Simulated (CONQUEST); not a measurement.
The system is GaP.

```
Ga P
1.0
     3.85409    0.00000    0.00000
     0.00000    3.85409    0.00000
     0.00000    0.00000    5.45050
Ga P
2 2
Direct
  0.00000 0.00000 0.00000
  0.50000 0.50000 0.50000
  0.00000 0.50000 0.25000
  0.50000 0.00000 0.75000
```

| Property | Result |
| --- | --- |
| Program | CONQUEST 1.3 |
| Task | single point |
| Functional | PBE |
| Potentials or basis | PseudoDojo NC PBE, DZ, grid cutoff 120 Ha |
| k mesh | 7 × 7 × 5 |
| Occupations | fermi-dirac, width 0.05 eV |
| Spin | no spin polarisation |

On this cell: pressure 5.0 GPa; largest force zero by symmetry; band gap on the k mesh 1.81 eV.

The same run follows on a disturbed copy (atoms moved at random, drawn with an rms of 0.05 Å):

```
CELL_PARAMETERS angstrom
3.85409 0.00000 0.00000
0.00000 3.85409 0.00000
0.00000 0.00000 5.45050
ATOMIC_POSITIONS crystal
Ga 0.00885 0.00717 0.99145
Ga 0.50885 0.50717 0.49145
P 0.00019 0.50025 0.24738
P 0.50019 0.00025 0.74738
```

Problem. What changes?

Solution. The energy moves by +7.8 meV/atom; pressure 5.0 GPa; largest force 0.583 eV/Å; band gap on the k mesh 1.66 eV.

Forces in eV/Å, atoms in the order of the input:
```
Ga  -0.393 -0.257  0.345
Ga  -0.393 -0.257  0.345
P    0.381  0.245 -0.335
P    0.381  0.245 -0.335
```

Caveats: the atomic basis is small; an odd mesh through Γ misses points on the zone boundary, where band edges often lie; the basis of atomic orbitals isn't converged, which shifts pressures, moduli and gaps; the box holds several primitive cells, so bands are folded and the points are those of the box's own zone (some runs); the run breaks the cell's symmetry a little (some runs).

Cost: of two timed runs behind this (PBE single point), the shorter needed 48 s of wall time and the longer 50 s, on one thread of Intel Xeon Platinum 8259CL (Skylake/Cascade Lake). Launch command: `Conquest`. The hosts were shared with other jobs.
